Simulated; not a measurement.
Runs of the program on MoSeS. The cell holds a slab with vacuum, 6 atoms: a = 3.250 Å, b = 3.250 Å, c = 22.182 Å, α = 90.00°, β = 90.00°, γ = 120.00°.

```csv
task,level,spin,cell,cutoff (eV),points for each segment of the path,gap on the mesh (eV),relaxed volume (Å³/atom),largest force (eV/Å)
band structure,LDA,off,as given,420,14,0.71,-,0.42
relaxation of cell and atoms,r2SCAN,off,relaxed,500,-,0.76,(a),-
band structure,PBEsol,"SOC, no magnetisation",as given,420,14,0.61,-,0.17
band structure,r2SCAN,off,as given,500,14,0.76,-,(b)
relaxation of cell and atoms,LDA,off,relaxed,420,-,0.89,32.03,-
```

Alike in all rows: potentials or basis built-in PAW; k mesh 9 × 9 × 2; smearing fermi-dirac 0.05 eV.

Task: Estimate the missing entries.

Result: (a) 33.82; (b) 0.03.

Caveats: the PAW data sets come from PBE, with cores solved anew for the run's functional, which leaves a small shift of forces and pressure; odd divisions of the mesh miss points on the zone boundary, where band edges often lie, so the gap on the mesh can be too wide (some runs); the plane-wave basis is chosen anew once the cell has moved, so the energies of steps on either side of that aren't comparable (some runs); without dispersion, layers of such crystals drift apart on relaxing, which shifts levels and gaps (some runs); volumes and pressures include the vacuum (some runs).

A k mesh can miss the band edges, and rows without SOC leave out spin-orbit coupling on Mo, Se.

Wall times with 6 atoms in the input: LDA cell relaxation, 96 s; r2SCAN band structure, 1.7 min; LDA band structure, 1.8 min; r2SCAN cell relaxation, 3.2 min; PBEsol band structure with spin-orbit coupling, 9.5 min. They ran on 2 threads of Arm Neoverse N1 or Arm Neoverse V1. This isn't a like-for-like benchmark. The hosts were shared with other jobs. The program was a development build.
